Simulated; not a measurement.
# NaMoO2 (R-3m): reference runs

Aim: a first look at NaMoO2 with PBE, on the cell as given and on a disturbed one.

All numbers are computed with an electronic-structure code; they aren't measurements. Logs are shortened: lines on timing, memory, paths and dates and some standing lists are left out, and cuts for length are marked.

## (1) The crystal as given

It takes space group R-3m (No. 166, trigonal). Conventional cell: a = 3.234 Å, b = 3.234 Å, c = 15.658 Å, α = 90.00°, β = 90.00°, γ = 120.00°. Around Mo (site symmetry -3m) lie 6 O at 2.15 Å. Na (site symmetry -3m) is surrounded by 6 O at 2.42 Å. Around O (site symmetry 3m) lie 3 Mo at 2.15 Å and 3 Na at 2.42 Å.

The cell comes from a database or a generator and needn't be the stable form of this composition.

## (2) Single point, PBE

File input.yaml:

```yaml
crystal:
  lattice:
    - [1.616775398, 0.9334457113, 5.2193168099]
    - [-1.616775398, 0.9334457113, 5.2193168099]
    - [0.0, -1.8668914225, 5.2193168099]
  atoms:
    - { symbol: Mo, position: [0.0, 0.0, 0.0] }
    - { symbol: Na, position: [0.5, 0.5, 0.5] }
    - { symbol: O, position: [0.73489605, 0.73489605, 0.73489605] }
    - { symbol: O, position: [0.26510395, 0.26510395, 0.26510395] }
hamiltonian:
  xc: pbe
  pseudopotentials: { kind: paw }
kpoints:
  mp_grid: { grid: [10, 10, 10] }
scf:
  occupations: { method: fermi_dirac, width: 0.05 }
output:
  forces: true
  stress: true
  eigenvalues: true
```

Potentials or basis: built-in PAW.

The run is started by

```sh
$ dft run input.yaml --threads 2 --pin off --max-ram 5120MiB --backend cpu --events-out ev --progress --plain --runs-dir out
```

Standard output:

```text
Warning: RAYON_NUM_THREADS=2 ignored (pool sized by the plan → 2); use --threads N
basis.fft_grid_basis auto: the FFT boxes are laid along the combinations [[1, 0, -1], [0, 1, -1], [0, 0, 1]] of the cell's own vectors, 3.234, 3.234 and 5.543 Å long. The dense box has 24×24×40 points. Along the cell's own vectors, as sized, it would have 40×40×40, 2.78 times as many. Of the 12 symmetry operations that the crystal satisfies within crystal.symmetry.tolerance (time reversal apart; of a slab, those that keep its plane) the dense box along the cell's own vectors carries 12, and the one as laid loses 8 of those. basis.fft_grid_basis: typed keeps the cell's own vectors: state it where this run's energies or levels are differenced outside the engine with another run's, or held beside a run that keeps those vectors.
Engine: dft, x86_64-unknown-linux-gnu
Pseudopotentials: kind: paw
Pseudopotential: Mo, paw, valence charge 14, recommended cutoff 420 eV (normal), Mo.paw
Pseudopotential: Na, paw, valence charge 9, recommended cutoff 420 eV (normal), Na.paw
Pseudopotential: O, paw, valence charge 6, recommended cutoff 420 eV (normal), O.paw
Functional definition: PBE
  parameter kappa = 0.804
  parameter beta = 0.06672455060314922
  exchange = pbe_x(kappa = kappa, mu = beta*pi^2/3)
  correlation = pbe_c(beta = beta)
Crystal: 4 atoms, lattice volume = 47.261 Å³
Basis set: ecut = 420 eV, 923 PW (Γ), FFT grids on a1−a3, a2−a3, a3, exchange–correlation on 48×48×80 points (8 copies of the dense FFT grid, shifted against one another)
Bands: 22, of which v1, the nominal top of the filled ones, is band 18 counted from 1 (17 counted from 0)
Symmetry: 12 space group operations
Space group: R-3m (ITA 166), of the structure as read, at distance tolerance 3.6e-5 Å
k-points: 116 of 1000
Non-local potential: Mo, projectors of the file, l = 0: 3, l = 1: 2, l = 2: 2, l = 3: 1
Non-local potential: Na, projectors of the file, l = 0: 3, l = 1: 2, l = 2: 1
Non-local potential: O, projectors of the file, l = 0: 2, l = 1: 2, l = 2: 1
PAW form: soft (Blöchl's): semilocal exchange-correlation on the pseudo side does not see the compensation charge
PAW one-centre angular grid: Mo, 590 points (default); XC on 64 Gauss nodes
PAW one-centre angular grid: Na, 110 points (default); XC on 64 Gauss nodes
PAW one-centre angular grid: O, 110 points (default); XC on 64 Gauss nodes
Initial density: superposition of atomic densities (neutral atoms: chi_scale 0, normalization atom), corrected by the library's trained network
Initial wavefunctions: pseudopotential atomic-orbital guess
Functional: x = pbe(κ = 0.804, μ = 0.2195149727645171), c = pbe(β = 0.06672455060314922)
SCF iter   1: F=—  HF=-7577.892146 eV  |F-HF|=—  |Δ(HF+E_count)|=         —  Δρ=4.54e-3  dr2=8.36e-3  ethr=1.77e-3  ⟨swp⟩=5.9  Hψ=10953  notcnv=0
preconditioner: auto → LDOS  [metal: Δε(μ)=0.004 eV  Ē_g=14.322 eV  σ=0.050 eV  W_gap=0.02  n_scr=16 (ndim 8)  ℏωp=27.0 eV  f_vac=0.032  D(μ)=2.91/eV (n_scr^D=28)  β→1.0]
SCF iter   2: F=—  HF=-7577.892783 eV  |F-HF|=—  |Δ(HF+E_count)|=   6.36e-4  Δρ=2.41e-3  dr2=1.89e-3  ethr=2.39e-5  ⟨swp⟩=2.2  Hψ=5350  notcnv=0
SCF iter   3: F=—  HF=-7577.892453 eV  |F-HF|=—  |Δ(HF+E_count)|=   3.30e-4  Δρ=1.11e-3  dr2=4.98e-4  ethr=5.41e-6  ⟨swp⟩=2.4  Hψ=4480  notcnv=0
SCF iter   4: F=—  HF=-7577.892332 eV  |F-HF|=—  |Δ(HF+E_count)|=   1.20e-4  Δρ=2.59e-4  dr2=3.43e-5  ethr=1.42e-6  ⟨swp⟩=2.0  Hψ=4108  notcnv=0
SCF iter   5: F=—  HF=-7577.892345 eV  |F-HF|=—  |Δ(HF+E_count)|=   1.24e-5  Δρ=8.33e-5  dr2=3.17e-6  ethr=9.81e-8  ⟨swp⟩=2.0  Hψ=3280  notcnv=0
SCF iter   6: F=—  HF=-7577.892345 eV  |F-HF|=—  |Δ(HF+E_count)|=   2.83e-8  Δρ=1.81e-5  dr2=1.60e-7  ethr=9.06e-9  ⟨swp⟩=2.2  Hψ=3436  notcnv=0
SCF iter   7: F=-7577.892345 eV  HF=-7577.892345 eV  |F-HF|=2.61e-9  |Δ(HF+E_count)|=   9.17e-9  Δρ=4.43e-6  dr2=4.87e-9  ethr=2.86e-10  ⟨swp⟩=4.0  Hψ=8129  notcnv=0
SCF 1 converged in 7 iterations: F = -7577.892345 eV  dr2 = 4.87e-9
SCF converged after 7 iterations
Free energy (F): -7577.892345 eV
Harris-Foulkes:  -7577.892345 eV  (|F-HF|=2.61e-9)
Internal energy: -7577.868549 eV  (E = F + TS)
E sigma→0 (E₀):  -7577.880447 eV
Entropy (-TS):   -0.023796 eV (-5.949 meV/atom)
Fermi energy:    12.331845 eV
--- Per-component energies (eV) ---
  E_band       = -314.795897
  E_kinetic    = 910.032496
  E_local      = -2778.587548  (includes V_loc(G=0)·N_el)
  E_nonlocal   = 355.020226
  E_hartree    = 959.403106
  E_xc         = -368.946251
  E_vxc        = -465.972132  (∫ρ·V_xc dr)
  E_paw        = -3779.995141  (= ΣΔE_a)
  E_vpaw       = -254.098470  (= ΣTr[D̂ρ^β])
  E_aug_tail   = 0.004810  (compensation charges beyond the density's cutoff)
  E_ewald      = -2874.800245
  E_smearing   = -0.023796  (= −TS)
  E_closure    = -0.000000  (closes the sum)
  Σ components = -7577.892345   (vs F -7577.892345, Δ=0.00e0)
--- Forces (eV/Å), atoms counted from 1 ---
  atom   1  Mo    -0.00000000    -0.00000000     0.00000000
  atom   2  Na    -0.00000000     0.00000000    -0.00000000
  atom   3  O      0.00000000     0.00000000     0.76924410
  atom   4  O     -0.00000000    -0.00000000    -0.76924410
  max |Σ_I F_I| component: 1.11e-16 eV/Å
--- Stress (GPa, compression-positive) ---
      -13.892591       0.000000       0.000000
        0.000000     -13.892591       0.000000
        0.000000       0.000000       8.450563
  P = ⅓ Tr σ = -6.4449 GPa (-64.449 kbar)
--- Band table (eV; the first three rows and the last of 116) ---
  k-point 0: bands = ["-49.8835", "-40.2194", "-23.9154", "-23.9154", "-23.8411", "-12.1997", "-12.0936", "-12.0936", "-8.1673", "-6.8891", "4.6228", "5.3172", "5.3172", "8.1002", "8.1378", "8.1378", "11.3754", "11.3754", "12.6497", "13.7272", "15.4594", "15.4594"]
  k-point 1: bands = ["-49.8803", "-40.2185", "-23.9527", "-23.9230", "-23.8332", "-12.1952", "-12.1090", "-12.0964", "-8.0711", "-6.9466", "4.7713", "5.3150", "5.4052", "7.6687", "7.9732", "8.1504", "11.4402", "11.5858", "12.7209", "14.0344", "15.1822", "15.4403"]
  k-point 2: bands = ["-49.8721", "-40.2161", "-24.0491", "-23.9427", "-23.8123", "-12.1833", "-12.1479", "-12.1035", "-7.8290", "-7.0820", "5.0556", "5.4623", "5.6230", "6.7329", "7.6503", "8.1907", "11.4935", "12.0286", "12.7500", "14.2740", "15.4247", "15.5431"]
  k-point 115: bands = ["-49.8835", "-40.2195", "-23.9154", "-23.9154", "-23.8406", "-12.2205", "-12.0938", "-12.0938", "-7.9910", "-7.0680", "5.3433", "5.3545", "5.3545", "6.9284", "8.0581", "8.0581", "11.4000", "11.4000", "12.5028", "15.5073", "15.5073", "15.6820"]
```

Wall time 3.9 s (2 threads of Intel Xeon at 2.70GHz, shared host); peak memory 0.42 GiB.

Results:

```yaml
Free_energy: -7577.8923 eV
Pressure: -6.4 GPa
Largest_force: 0.769 eV/Å
Band_gap_on_the_k_mesh: none (metal or under the smearing width)
```

Forces on the atoms (eV/Å):
```
Mo   0.000  0.000  0.000
Na   0.000  0.000  0.000
O    0.000  0.000  0.769
O    0.000  0.000 -0.769
```

Stress tensor (GPa, compression positive):
```
-13.89   0.00   0.00
  0.00 -13.89   0.00
  0.00   0.00   8.45
```

Caveat: the pressure holds a Pulay correction of +0.5 GPa for the finite cutoff; an odd number of electrons without spin polarisation forces a metal; a magnetic or distorted state may lie lower.

## (3) Single point, PBE (atoms moved at random, drawn with an rms of 0.05 Å)

File input.yaml:

```yaml
crystal:
  lattice:
    - [1.616775398, 0.9334457113, 5.2193168099]
    - [-1.616775398, 0.9334457113, 5.2193168099]
    - [0.0, -1.8668914225, 5.2193168099]
  atoms:
    - { symbol: Mo, position: [0.008474, -0.006985, -0.00986] }
    - { symbol: Na, position: [0.477384, 0.487633, 0.525815] }
    - { symbol: O, position: [0.75271, 0.719284, 0.73272] }
    - { symbol: O, position: [0.250591, 0.272489, 0.271221] }
hamiltonian:
  xc: pbe
  pseudopotentials: { kind: paw }
kpoints:
  mp_grid: { grid: [10, 10, 10] }
scf:
  occupations: { method: fermi_dirac, width: 0.05 }
output:
  forces: true
  stress: true
  eigenvalues: true
  write_density: true
  write_potential: true
  elf: true
  volumetric_format: npy
```

Potentials or basis: built-in PAW.

The run is started by

```sh
$ dft run input.yaml --threads 2 --pin off --max-ram 5120MiB --backend cpu --events-out ev --progress --plain --runs-dir out
```

Standard output:

```text
Warning: RAYON_NUM_THREADS=2 ignored (pool sized by the plan → 2); use --threads N
basis.fft_grid_basis auto: the FFT boxes are laid along the combinations [[1, -1, 0], [0, 1, 0], [0, -1, 1]] of the cell's own vectors, 3.234, 5.543 and 3.234 Å long. The dense box has 24×40×24 points. Along the cell's own vectors, as sized, it would have 40×40×40, 2.78 times as many. basis.fft_grid_basis: typed keeps the cell's own vectors: state it where this run's energies or levels are differenced outside the engine with another run's, or held beside a run that keeps those vectors. Those combinations have planes normal to reciprocal vector 3, as the cell's own vectors have. Each planar average written beside output.write_density, output.write_potential has a row for each plane of the box: 24. The volumetric files lie along those combinations, not along the cell's own vectors: a cube or XSF file states them, and fields.json those of NumPy files.
[... 10 set-up lines as earlier in the session ...]
Crystal: 4 atoms, lattice volume = 47.261 Å³
Basis set: ecut = 420 eV, 923 PW (Γ), FFT grids on a1−a2, a2, −a2+a3, exchange–correlation on 48×80×48 points (8 copies of the dense FFT grid, shifted against one another)
Bands: 22, of which v1, the nominal top of the filled ones, is band 18 counted from 1 (17 counted from 0)
Symmetry: 1 space group operations
Space group: P1 (ITA 1), of the structure as read, at distance tolerance 3.6e-5 Å
[... 33 lines left out ...]
  E_nonlocal   = 355.076975
  E_hartree    = 959.654153
  E_xc         = -368.960410
  E_vxc        = -465.990505  (∫ρ·V_xc dr)
  E_paw        = -3780.012384  (= ΣΔE_a)
  E_vpaw       = -254.112669  (= ΣTr[D̂ρ^β])
  E_aug_tail   = 0.004834  (compensation charges beyond the density's cutoff)
  E_ewald      = -2874.564314
  E_smearing   = -0.025729  (= −TS)
  E_closure    = -0.000000  (closes the sum)
  Σ components = -7577.850707   (vs F -7577.850707, Δ=0.00e0)
--- Forces (eV/Å), atoms counted from 1 ---
  atom   1  Mo    -0.23466375    -0.35286205     0.61322705
  atom   2  Na     0.09726450     0.17430843     0.08333263
  atom   3  O     -0.29572496    -0.02784613     0.36967524
  atom   4  O      0.43312078     0.20640093    -1.06620564
  max |Σ_I F_I| component: 2.93e-5 eV/Å
--- Stress (GPa, compression-positive) ---
      -13.921760      -1.463231      -1.657642
       -1.463230     -12.874667      -0.431704
       -1.657642      -0.431702       8.560450
  P = ⅓ Tr σ = -6.0787 GPa (-60.787 kbar)
--- Band table (eV; the first three rows and the last of 504) ---
  k-point 0: bands = ["-49.8818", "-40.2063", "-23.9479", "-23.8841", "-23.8400", "-12.1891", "-12.0839", "-12.0781", "-8.1828", "-6.8797", "4.6106", "5.2481", "5.3734", "8.0767", "8.1346", "8.1745", "11.2894", "11.4850", "12.6404", "13.6898", "15.2521", "15.6573"]
  k-point 1: bands = ["-49.8786", "-40.2054", "-23.9777", "-23.8976", "-23.8341", "-12.1846", "-12.0980", "-12.0820", "-8.0871", "-6.9362", "4.7625", "5.2728", "5.4381", "7.6703", "7.9643", "8.1643", "11.3889", "11.6532", "12.7146", "13.9705", "15.1677", "15.4665"]
  k-point 2: bands = ["-49.8703", "-40.2030", "-24.0670", "-23.9237", "-23.8148", "-12.1729", "-12.1363", "-12.0894", "-7.8478", "-7.0671", "5.0596", "5.4316", "5.6471", "6.7401", "7.6450", "8.1892", "11.4582", "12.0646", "12.7443", "14.2036", "15.3739", "15.6109"]
  k-point 503: bands = ["-49.8818", "-40.2063", "-23.9479", "-23.8841", "-23.8396", "-12.2102", "-12.0840", "-12.0782", "-8.0090", "-7.0559", "5.2811", "5.3101", "5.4263", "6.9379", "8.0483", "8.0788", "11.3124", "11.5089", "12.4934", "15.1631", "15.6717", "15.6937"]
```

Wall time 29 s (2 threads of Intel Xeon at 2.70GHz, shared host); peak memory 0.75 GiB.

Results:

```yaml
Free_energy: -7577.8507 eV
Pressure: -6.1 GPa
Largest_force: 1.169 eV/Å
Band_gap_on_the_k_mesh: none (metal or under the smearing width)
```

Forces in eV/Å, atoms in the order of the input:
```
Mo  -0.235 -0.353  0.613
Na   0.097  0.174  0.083
O   -0.296 -0.028  0.370
O    0.433  0.206 -1.066
```

Levels at points of the mesh, in eV from the Fermi level:
```
              k point  band 14  band 15  band 16  band 17  band 18  band 19  band 20  band 21
   (0.00, 0.00, 0.00)    -4.24    -4.19    -4.15    -1.03    -0.83     0.32     1.37     2.93
  (0.00, 0.00, -0.50)    -5.92    -4.92    -4.87    -1.05     0.21     0.42     2.54     3.27
  (0.00, -0.50, 0.00)    -5.91    -4.96    -4.88    -1.09     0.21     0.41     2.57     3.17
 (0.00, -0.50, -0.50)    -5.58    -4.88    -4.54    -1.24     0.35     0.38     2.65     3.58
  (-0.50, 0.00, 0.00)    -5.99    -4.84    -4.76    -0.88     0.32     0.38     2.55     3.54
 (-0.50, 0.00, -0.50)    -5.53    -4.92    -4.63    -1.45     0.25     0.42     2.72     3.18
 (-0.50, -0.50, 0.00)    -5.53    -4.92    -4.60    -1.41     0.25     0.43     2.69     3.29
(-0.50, -0.50, -0.50)    -5.38    -4.27    -4.24    -1.01    -0.81     0.17     2.84     3.35
```

Caveat: the pressure holds a Pulay correction of +0.5 GPa for the finite cutoff; an odd number of electrons without spin polarisation forces a metal; a magnetic or distorted state may lie lower.
